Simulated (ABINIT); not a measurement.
Crystal: YSb.

```xyz
2
Lattice="0.0000 3.0950 3.0950 3.0950 0.0000 3.0950 3.0950 3.0950 0.0000" Properties=species:S:1:pos:R:3 pbc="T T T"
Sb    0.0000    0.0000    0.0000
Y     3.0950    3.0950    3.0950
```

Program: ABINIT 10.8.3 (patched build). Alike in all runs: no spin polarisation; cell as given; smearing fermi-dirac 0.05 eV. Hardware: 1 thread of Arm Neoverse V2, on a shared host.

Order these runs on this cell by their wall time, lowest first.
A. task band structure; level PBEsol; potentials or basis PseudoDojo NC SR PBEsol v0.4.1 standard; k mesh 8 × 8 × 8; cutoff (eV) 1088; mesh quality not flagged
B. task single point; level LDA; potentials or basis JTH PAW LDA v2.0; k mesh 3 × 3 × 3; cutoff (eV) 408; fine-grid cutoff 816.342 eV; mesh quality coarse
C. task band structure; level LDA-PZ; potentials or basis JTH PAW LDA v2.0; k mesh 8 × 8 × 8; cutoff (eV) 408; fine-grid cutoff 816.342 eV; mesh quality not flagged

B (3.1 s), C (67 s), A (260 s).

Caveats: some runs use coarse meshes.

Not every run made on this cell is shown here.
